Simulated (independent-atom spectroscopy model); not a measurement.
Simulated for a thin foil from relativistic binary-encounter-Bethe cross sections with tabulated yields, Coster-Kronig feeding and branching; no absorption or detector response. Only a fixed set of main lines is modelled (Kα, Kβ; from Sc Lℓ, Lη, Lα, Lβ1-4,6,15, Lγ1-3; from Gd Mα and Mβ, which are rough), and Siegbahn partners within 80 eV are merged at their weighted mean. Lines under 0.5 % are left out. Conditions: 60 keV beam, spectrum up to 40 keV.

**Question.** Every element of the compound shows at least one peak. Which elements are present, and in what ratio?

| energy (keV) | relative intensity |
| --- | --- |
| 2.622 | 100.0 |
| 2.816 | 8.1 |
| 3.045 | 0.60 |
| 3.313 | 33.5 |
| 3.443 | 16.1 |
| 3.590 | 3.9 |
| 3.663 | 6.8 |
| 3.734 | 2.8 |
| 3.905 | 1.9 |
| 4.132 | 0.82 |
| 4.376 | 0.55 |
| 25.044 | 0.70 |
| 25.271 | 1.3 |

In this model the signal per atom, relative to the largest, is 0.996 for the peak at 2.622, 0.963 for the peak at 3.443, 1.00 for the peak at 3.313.

**Answer.** K₂SnCl₆. Assignments: 2.622 Cl Kα1,2, 2.816 Cl Kβ1,3, 3.045 Sn Lℓ, 3.313 K Kα1,2, 3.443 Sn Lα1,2, 3.590 K Kβ1,3, 3.663 Sn Lβ1, 3.734 Sn Lβ3,4, 3.905 Sn Lβ2,15, 4.132 Sn Lγ1, 4.376 Sn Lγ2,3, 25.044 Sn Kα2, 25.271 Sn Kα1. Intensity over signal per atom gives Cl 100.0/0.996 ≈ 100, Sn 16.1/0.963 ≈ 17, K 33.5/1.00 ≈ 33, in the ratio 6 : 1 : 2.
